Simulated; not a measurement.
**YAl2: levels along high-symmetry lines**

```
Y Al
1.0
     0.00000    3.92444    3.92444
     3.92444    0.00000    3.92444
     3.92444    3.92444    0.00000
Y Al
2 4
Direct
  0.25000 0.25000 0.25000
  0.00000 0.00000 0.00000
  0.62500 0.12500 0.62500
  0.62500 0.62500 0.12500
  0.12500 0.62500 0.62500
  0.62500 0.62500 0.62500
```

Atom numbers follow the list: Y1, Y2, Al3, Al4, Al5, Al6.

The conventional cell has a = 7.849 Å, b = 7.849 Å, c = 7.849 Å, α = 90.00°, β = 90.00°, γ = 90.00°. Around Y (atom 1) lie 12 Al at 3.25 Å and 4 Y at 3.40 Å. Al (atom 3) is surrounded by 6 Al at 2.77 Å.

Structure from Materials Project entry mp-2322 (possibly hypothetical), not relaxed further.

Theory: DFT, PBE, all-electron LAPW, scalar-relativistic.

The runs use a Γ-centred 8×8×8 k mesh, Fermi–Dirac smearing of 0.03 eV, basis error target 1 meV/atom, no spin polarisation.

Points in fractions of the reciprocal vectors of this cell: Γ (0, 0, 0), X (0.5, 0, 0.5), U (0.625, 0.25, 0.625), K (0.375, 0.375, 0.75), L (0.5, 0.5, 0.5), W (0.5, 0.25, 0.75). The path joins them by straight lines in the order Γ–X–U–K–Γ–L–W–X; legs that retrace an earlier one aren't tabulated. Energies are in eV from the Fermi level.

Is there a gap?

none: bands cross the Fermi level, a metal.

List the levels between -8 and 3.5 eV at the symmetry points.


Γ: -3.67, -2.64 (×3), -2.32 (×3), -1.97 (×2), 0.68, 2.59 (×3)
X: -7.15 (×2), -3.76 (×2), -3.24 (×2), 0.10 (×2), 0.79 (×2), 0.87 (×2), 1.10 (×2)
U: -7.30, -6.89, -4.83, -3.79, -2.87, -1.60, -0.82, -0.63, -0.01, 0.87, 0.95, 1.30, 1.68, 2.42, 3.38
K: -7.30, -6.89, -4.83, -3.79, -2.87, -1.60, -0.82, -0.63, -0.01, 0.87, 0.95, 1.30, 1.68, 2.42, 3.38
L: -7.83, -6.66, -3.73 (×2), -3.31, -1.64 (×2), -0.22, -0.09 (×2), 1.93 (×2), 2.12, 3.23 (×2), 3.35
W: -7.07 (×2), -4.56 (×2), -1.68 (×2), -1.22 (×2), 0.44 (×2), 1.25 (×2), 2.33 (×2), 3.35 (×2)

The run behind this (6 atoms in its input) took 51 s on 2 threads (processor not recorded). Launch command: `dft run input.yaml --threads 2 --pin off --max-ram 6144MiB --backend cpu --events-out ev --progress --plain --runs-dir out`. The program was a development build.
